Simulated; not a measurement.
The system is CsH.

```
CELL_PARAMETERS angstrom
0.00000 3.18800 3.18800
3.18800 0.00000 3.18800
3.18800 3.18800 0.00000
ATOMIC_POSITIONS crystal
Cs 0.00000 0.00000 0.00000
H 0.50000 0.50000 0.50000
```

| Item | Value |
| --- | --- |
| Program | unnamed code |
| Task | single point |
| Functional | PBEsol |
| Potentials or basis | all-electron LAPW, scalar-relativistic |
| Cutoff | 99 eV (chosen from the basis error) |
| Basis error allowed | 0.001 eV/atom |
| k mesh | 7 × 7 × 7 |
| Occupations | fermi-dirac, width 0.05 eV |
| Spin | no spin polarisation |

On this cell: pressure -0.5 GPa; largest force zero by symmetry; band gap on the k mesh 2.41 eV, direct.

The same run follows on a disturbed copy (atoms moved at random, drawn with an rms of 0.05 Å):

```xyz
2
Lattice="0.0000 3.1880 3.1880 3.1880 0.0000 3.1880 3.1880 3.1880 0.0000" Properties=species:S:1:pos:R:3 pbc="T T T"
Cs    0.0377    0.0137    0.0373
H     3.1863    3.2180    3.1716
```

Problem. What changes?

Solution. The energy moves by +0.6 meV/atom; pressure -0.5 GPa; largest force 0.032 eV/Å; band gap on the k mesh 2.41 eV, direct.

Forces on the atoms (eV/Å):
```
Cs  -0.019  0.008 -0.025
H    0.019 -0.008  0.025
```

Caveats: spin-orbit coupling is left out, which moves the levels of the heavy elements; an odd mesh through Γ misses points on the zone boundary, where band edges often lie.

Of two timed runs behind this (PBEsol single point; inputs of 2 atoms), the shorter took 2.9 s of wall time and the longer 26 s, on one thread of Arm Neoverse V1. Launch command: `dft run input.yaml --threads 1 --pin off --max-ram 3072MiB --backend cpu --events-out ev --progress --plain --runs-dir out`. The hosts were shared, so the times are rough. The program was a development build.
